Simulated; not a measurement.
Point defect: C interstitial in SnS$_{2}$

Theory: DFT PBE, scalar-relativistic, plane waves, PAW. (420 eV cutoff, 2×2×2 k-mesh, shifted by half a step, Gaussian smearing of 0.01 eV, collinear spin in charge +1, +3 alone)

Host crystal, relaxed:

```xyz
12
Lattice="0.0000 5.2752 5.2752 5.2752 0.0000 5.2752 5.2752 5.2752 0.0000" Properties=species:S:1:pos:R:3 pbc="T T T"
Sn    1.3188    3.9564    3.9564
Sn    3.9564    1.3188    3.9564
Sn    3.9564    3.9564    1.3188
Sn    1.3188    1.3188    1.3188
S     9.2669    6.5586    6.5586
S     6.5586    9.2669    6.5586
S     6.5586    6.5586    9.2669
S     9.2669    9.2669    9.2669
S     3.9210    6.6293    6.6293
S     6.6293    3.9210    6.6293
S     6.6293    6.6293    3.9210
S     3.9210    3.9210    3.9210
```

Supercell of 48 atoms, rows in host cell vectors: -1 1 1; -1 1 -1; -1 -1 1. Atoms relax at the host's cell, keeping the symmetry that the supercell leaves at the site. The cell is small, so energies carry finite-size errors of tenths of an eV. The host's Kohn–Sham gap is 1.20 eV. Atoms are taken from and returned to the elements' standard states. Charged cells are corrected for image charges with the computed static dielectric tensor (mean 14.0) and aligned with the host's potential at far atoms (alignment terms reach 0.38 eV; the program doubts the alignment in some charges, where it is up to 0.38 eV). No band-filling term is added, and the Fermi level counts from the host's valence band top.

Starting moments were lost in some runs.

Defect: C interstitial set at (0.125, 0.625, 0.625) of the host cell. Before relaxation its nearest neighbours are 6 S at 2.67 Å.

```tsv
charge	E_f at the valence band top (eV)	over the neutral state (eV)	moment (μB)	largest move (Å)	atoms near the site
+3	4.55	-1.70	1.00	0.19	6 S at 2.49 Å
+2	4.19	-2.05	0.00	0.18	6 S at 2.49 Å
+1	5.08	-1.17	0.50	0.16	6 S at 2.51 Å
0	6.24	0.00	0.00	0.16	6 S at 2.51 Å
```

Among the charges computed the stable one is +2 at the valence band top, changing to +1 at 0.88 eV, changing to 0 at 1.17 eV. In charge +3 the extra carrier would gain by moving to a band edge of the host, so it isn't bound in the gap. In charge +3, +1 the cell has partly filled bands: a level of the defect may be part filled, the carrier may sit in the host's bands, or levels may cross between the k points, so transitions that involve it are doubtful. Other sites of the defect weren't tried. Fractional moments come from partly filled bands of the small cell.

Cost: 5 runs of about 37 core-minutes in all, on Arm Neoverse V1 (shared hosts).